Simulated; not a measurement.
Runs of the program on TlBr. The structure is cubic, space group Pm-3m (No. 221). Conventional cell: a = 3.980 Å, b = 3.980 Å, c = 3.980 Å, α = 90.00°, β = 90.00°, γ = 90.00°. Tl (site symmetry m-3m) has 8 Br at 3.45 Å as nearest neighbours. Br (site symmetry m-3m) has 8 Tl at 3.45 Å as nearest neighbours.

```csv
task,level,cell,cutoff (eV),smearing,basis error allowed,gap on the mesh (eV),pressure (GPa)
relaxation of cell and atoms,PBE+D4,relaxed,-,fermi-dirac 0.05 eV,0.001 eV/atom,2.44,0.0
single point,PBE,as given,136,gaussian 0.02 eV,0.001 eV/atom,(b),(a)
single point,PBEsol,as given,136,gaussian 0.05 eV,0.001 eV/atom,2.19,-1.2
single point,PBE,"atoms moved at random, drawn with an rms of 0.05 Å",143,fermi-dirac 0.05 eV,0.001 eV/atom,2.30,1.3
```

Alike in all rows: potentials or basis all-electron LAPW, scalar-relativistic; no spin polarisation; k mesh 7 × 7 × 7.

Q: Estimate the missing entries.

A: (a) 1.2; (b) 2.29.

Caveats: spin-orbit coupling is left out, which as a rule narrows the gap of such compounds by several tenths of an eV; an odd mesh through Γ misses points on the zone boundary, where band edges often lie.

A k mesh can miss the band edges, and the runs leave out spin-orbit coupling on Br, Tl.

Wall times with 2 atoms in the input: PBEsol single point, 8.4 s; PBE+D4 cell relaxation, 41 s; PBE single point (2 runs), 9.3 s to 1.9 min each. They ran on one thread of Intel Xeon Platinum 8259CL (Skylake/Cascade Lake) or Intel Xeon at 2.5 GHz (Skylake/Cascade Lake). The times give a sense of scale, and aren't a controlled comparison. The hosts were shared, and the program was a development build.
